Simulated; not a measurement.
Runs of the program on MoPt2. The structure is orthorhombic, space group Immm (No. 71). The conventional cell has a = 2.748 Å, b = 3.915 Å, c = 8.238 Å, α = 90.00°, β = 90.00°, γ = 90.00°. Pt (site symmetry mm2) is surrounded by 3 Pt at 2.42 to 2.75 Å and 4 Mo at 2.68 Å. Mo (site symmetry mmm) is surrounded by 10 Pt at 2.68 to 2.91 Å and 2 Mo at 2.75 Å.

```tsv
task	level	potentials or basis	spin	k mesh	cutoff (eV)	basis error allowed	pressure (GPa)	V0 of scaled cells (Å³/atom)	B0 (GPa)	largest force (eV/Å)
band structure	LDA	all-electron LAPW, scalar-relativistic	off	12 × 12 × 12	346	0.002 eV/atom	6.0	-	-	(b)
equation of state	LDA	all-electron LAPW, scalar-relativistic	off	12 × 12 × 12	-	0.002 eV/atom	-	(a)	305	-
band structure	PBEsol	all-electron LAPW, relativistic spinors	SOC, no magnetisation	9 × 9 × 9	347	0.002 eV/atom	11.0	-	-	4.91
band structure	PBEsol	all-electron LAPW, scalar-relativistic	off	9 × 9 × 9	347	0.002 eV/atom	11.4	-	-	4.91
single point	PBEsol	all-electron LAPW, scalar-relativistic	off	12 × 12 × 12	374	0.001 eV/atom	11.4	-	-	4.94
equation of state	PBEsol	all-electron LAPW, scalar-relativistic	off	12 × 12 × 12	-	0.001 eV/atom	-	15.31	289	-
band structure	PBEsol	all-electron LAPW, scalar-relativistic	off	12 × 12 × 12	347	0.002 eV/atom	11.4	-	-	4.94
```

Alike in all rows: cell as given; smearing fermi-dirac 0.05 eV.

Task: Estimate the missing entries.

Result: (a) 15.05; (b) 4.76.

Caveats: forces of over 1 eV/Å show positions far from the minimum, so gaps and moduli don't describe the material at rest (some runs); the cell was scaled at fixed shape and fractional positions, which overstates the stiffness of a crystal with free parameters, most of all of layers and chains (some runs); the k mesh is thin for a metal, which can move the energy by tens of meV per atom (some runs).

Not every run made on this cell is shown here.

Wall-clock times with 3 atoms in the input: PBEsol band structure (2 runs), 96 s to 2.7 min each; LDA band structure, 2.7 min; PBEsol single point, 3.2 min; PBEsol band structure with spin-orbit coupling, 19 min; LDA equation of state, 20 min; PBEsol equation of state, 21 min. They ran on 2 threads of Arm Neoverse V2. Each time covers all that its run computed. The hosts were shared with other jobs. The program was a development build.
